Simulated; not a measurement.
A plane-wave DFT run (scalar-relativistic PAW potentials unless the input names others): input and command.

```yaml
crystal:
  lattice:
    - [4.078, 0.0, 0.0]
    - [0.0, 4.078, 0.0]
    - [0.0, 0.0, 4.078]
  atoms:
    - { symbol: Sc, position: [0.0, 0.0, 0.0] }
    - { symbol: B, position: [0.5, 0.5, 0.5] }
    - { symbol: Rh, position: [0.0, 0.5, 0.5] }
    - { symbol: Rh, position: [0.5, 0.0, 0.5] }
    - { symbol: Rh, position: [0.5, 0.5, 0.0] }
basis:
  ecutwfc: 420
kpoints:
  mp_grid: { grid: [10, 10, 10] }
hamiltonian:
  xc: pbe
scf:
  occupations: { method: gaussian, width: 2.0 }
  max_iter: 80
output:
  forces: true
  eigenvalues: true
  stress: true
```

```bash
dft run input.yaml --threads 1 --pin off --max-ram 2560MiB --backend cpu --events-out ev --progress --plain --runs-dir out
```

Abridged log:
```
Basis set: ecut = 420 eV, 1357 PW (Γ), exchange–correlation on 60×60×60 points (8 copies of the dense FFT grid, shifted against one another)
Bands: 47, of which v1, the nominal top of the filled ones, is band 33 counted from 1 (32 counted from 0)
Symmetry: 48 space group operations
k-points: 56 of 1000
SCF iter   1: F=—  HF=-21507.055852 eV  |F-HF|=—  |Δ(HF+E_count)|=         —  Δρ=3.13e-2  dr2=9.35e-1  ethr=1.77e-3  ⟨swp⟩=5.4  Hψ=8677  notcnv=0
SCF iter   2: F=—  HF=-21506.978084 eV  |F-HF|=—  |Δ(HF+E_count)|=   7.78e-2  Δρ=1.75e-2  dr2=3.54e-1  ethr=1.44e-3  ⟨swp⟩=1.0  Hψ=3080  notcnv=0
SCF iter   3: F=—  HF=-21506.926322 eV  |F-HF|=—  |Δ(HF+E_count)|=   5.18e-2  Δρ=3.19e-3  dr2=1.33e-2  ethr=5.45e-4  ⟨swp⟩=1.0  Hψ=2632  notcnv=0
SCF iter   4: F=—  HF=-21506.924319 eV  |F-HF|=—  |Δ(HF+E_count)|=   2.00e-3  Δρ=6.33e-4  dr2=1.05e-4  ethr=2.04e-5  ⟨swp⟩=1.4  Hψ=2664  notcnv=0
SCF iter   5: F=—  HF=-21506.924338 eV  |F-HF|=—  |Δ(HF+E_count)|=   1.82e-5  Δρ=1.32e-4  dr2=7.95e-6  ethr=1.62e-7  ⟨swp⟩=2.0  Hψ=4680  notcnv=0
SCF iter   6: F=—  HF=-21506.924347 eV  |F-HF|=—  |Δ(HF+E_count)|=   9.77e-6  Δρ=3.61e-5  dr2=1.14e-6  ethr=1.22e-8  ⟨swp⟩=1.0  Hψ=2632  notcnv=0
SCF iter   7: F=-21506.924347 eV  HF=-21506.924347 eV  |F-HF|=3.00e-9  |Δ(HF+E_count)|=   4.25e-8  Δρ=7.21e-6  dr2=2.40e-8  ethr=1.54e-10  ⟨swp⟩=4.5  Hψ=9567  notcnv=0
SCF 1 converged in 7 iterations: F = -21506.924347 eV  dr2 = 2.40e-8
SCF converged after 7 iterations
Free energy (F): -21506.924347 eV
Harris-Foulkes:  -21506.924347 eV  (|F-HF|=3.00e-9)
Internal energy: -21500.357749 eV  (E = F + TS)
E sigma→0 (E₀):  -21503.641048 eV
Entropy (-TS):   -6.566598 eV (-1313.320 meV/atom)
Fermi energy:    18.253788 eV
--- Forces (eV/Å), atoms counted from 1 ---
  atom   1  Sc     0.00000000     0.00000000     0.00000000
  atom   2  B      0.00000000     0.00000000     0.00000000
  atom   3  Rh     0.00000000     0.00000000     0.00000000
  atom   4  Rh     0.00000000     0.00000000     0.00000000
  atom   5  Rh     0.00000000     0.00000000     0.00000000
--- Stress (GPa, compression-positive) ---
       17.543692       0.000000       0.000000
        0.000000      17.543692       0.000000
        0.000000       0.000000      17.543692
  P = ⅓ Tr σ = 17.5437 GPa (175.437 kbar)
```

Problem. What is wrong with this input?

Solution. The fault is a smearing of electronvolts (scf.occupations: {"method": "gaussian", "width": 0.1} → {"method": "gaussian", "width": 2.0}, the first being the value of the sound run). Setting it back cures it. The run converged all the same, with an energy at zero smearing 100 meV/atom above the reference's, pressure 17.54 GPa, largest force 0.000 eV/Å, no gap on the mesh, so convergence alone doesn't show that an input is right. A reference run from the same start on usual settings converged with pressure 6.13 GPa, largest force 0.000 eV/Å, no gap on the mesh.

The run took 14 s on 1 thread of Arm Neoverse N1 (shared host), peak memory 0.41 GiB.